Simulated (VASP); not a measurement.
The system is ZrGeSe.

```xyz
6
Lattice="3.6900 0.0000 0.0000 0.0000 3.6900 0.0000 0.0000 0.0000 8.2400" Properties=species:S:1:pos:R:3 pbc="T T T"
Zr    0.0000    1.8450    2.2083
Zr    1.8450    0.0000    6.0317
Ge    0.0000    0.0000    0.0000
Ge    1.8450    1.8450    0.0000
Se    0.0000    1.8450    5.0923
Se    1.8450    0.0000    3.1477
```

| Item | Value |
| --- | --- |
| Program | VASP 6.6.1 |
| Task | relaxation of cell and atoms |
| Functional | PBEsol |
| Potentials or basis | VASP PAW PBE potentials, release 64 (Zr_sv, Ge_d, Se) |
| Cutoff | 600 eV |
| k mesh | 10 × 10 × 6 |
| Occupations | methfessel-paxton, width 0.1 eV |
| Spin | no spin polarisation |

At the start: pressure -0.2 GPa; volume 18.70 Å³/atom.

Task: How do energy, volume and symmetry change on relaxing?

Result: Over 10 steps the energy falls by 3.3 meV/atom; space group P4/nmm (No. 129, to 0.05 Å).

Step by step:
| step | energy change (eV) | largest force (eV/Å) | pressure (GPa) | volume (Å³) |
| --- | --- | --- | --- | --- |
| 1 | 0.0000 | 0.4671 | -0.19 | 112.20 |
| 2 | -0.0144 | 0.1560 | 0.23 | 111.83 |
| 3 | -0.0156 | 0.0878 | 0.43 | 111.70 |
| 4 | -0.0187 | 0.0617 | -0.30 | 112.45 |
| 5 | -0.0187 | 0.0613 | -0.39 | 112.48 |
| 6 | -0.0195 | 0.0090 | 0.15 | 112.06 |
| 7 | -0.0197 | 0.0241 | -0.01 | 112.18 |
| 8 | -0.0197 | 0.0235 | 0.01 | 112.18 |
| 9 | -0.0197 | 0.0118 | 0.00 | 112.18 |
| 10 | -0.0197 | 0.0011 | 0.00 | 112.19 |

Final structure:
```yaml
crystal:
  lattice:
    - [3.68240, 0.00000, 0.00000]
    - [0.00000, 3.68240, 0.00000]
    - [0.00000, 0.00000, 8.27350]
  atoms:
    - { symbol: Zr, position: [0.00000, 0.50000, 0.26296] }
    - { symbol: Zr, position: [0.50000, 0.00000, 0.73704] }
    - { symbol: Ge, position: [0.00000, 0.00000, 0.00000] }
    - { symbol: Ge, position: [0.50000, 0.50000, 0.00000] }
    - { symbol: Se, position: [0.00000, 0.50000, 0.61998] }
    - { symbol: Se, position: [0.50000, 0.00000, 0.38002] }
```

Caveat: the PAW data sets were made with another functional, which shifts forces and pressure a little.

Timing: the PBEsol cell relaxation behind this (6 atoms in its input) needed 13 min (wall time) on 2 MPI ranks of Intel Xeon Platinum 8488C (Sapphire Rapids). Command: `mpirun -np 2 vasp_std > vasp.out`. The host was shared with other jobs, which can slow a run.
